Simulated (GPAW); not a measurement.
**Ca3SnO in GPAW: convergence with density grid spacing (A)**

Crystal: Ca3SnO.

```
Sn Ca O
1.0
     4.83400    0.00000    0.00000
     0.00000    4.83400    0.00000
     0.00000    0.00000    4.83400
Sn Ca O
1 3 1
Direct
  0.00000 0.00000 0.00000
  0.50000 0.50000 0.00000
  0.50000 0.00000 0.50000
  0.00000 0.50000 0.50000
  0.50000 0.50000 0.50000
```

| Quantity | Value |
| --- | --- |
| Program | GPAW 26.7.0 |
| Task | convergence study |
| Functional | PBE |
| Potentials or basis | GPAW PAW data sets (gpaw-data 1.2.1) |
| Cutoff | 800 eV |
| Basis | pw |
| Grid spacing | 0.2 Å |
| k mesh | 4 × 4 × 4 |
| Occupations | fermi-dirac, width 0.05 eV |
| Spin | no spin polarisation |


Hardware: 1 thread of Arm Neoverse V1, on a shared host.

Task: The values tried are 0.24, 0.2, 0.17, 0.15, 0.13, 0.11, 0.09, loosest first. From which on does the energy stay within 1 meV/atom of the tightest run that finished?

Result: From 0.17 on.

| density grid spacing (A) | energy less the tightest run, at zero smearing (meV/atom) | SCF cycles | CPU time (s) | peak memory (GiB) |
| --- | --- | --- | --- | --- |
| 0.24 | refused | - | - | - |
| 0.2 | -1.81 | 11 | 31 | 0.23 |
| 0.17 | -0.34 | 11 | 43 | 0.24 |
| 0.15 | -0.10 | 11 | 57 | 0.26 |
| 0.13 | -0.05 | 11 | 68 | 0.3 |
| 0.11 | -0.02 | 11 | 93 | 0.35 |
| 0.09 | 0.00 | 11 | 140 | 0.48 |

The tightest run that finished is the yardstick and may itself not be fully converged.
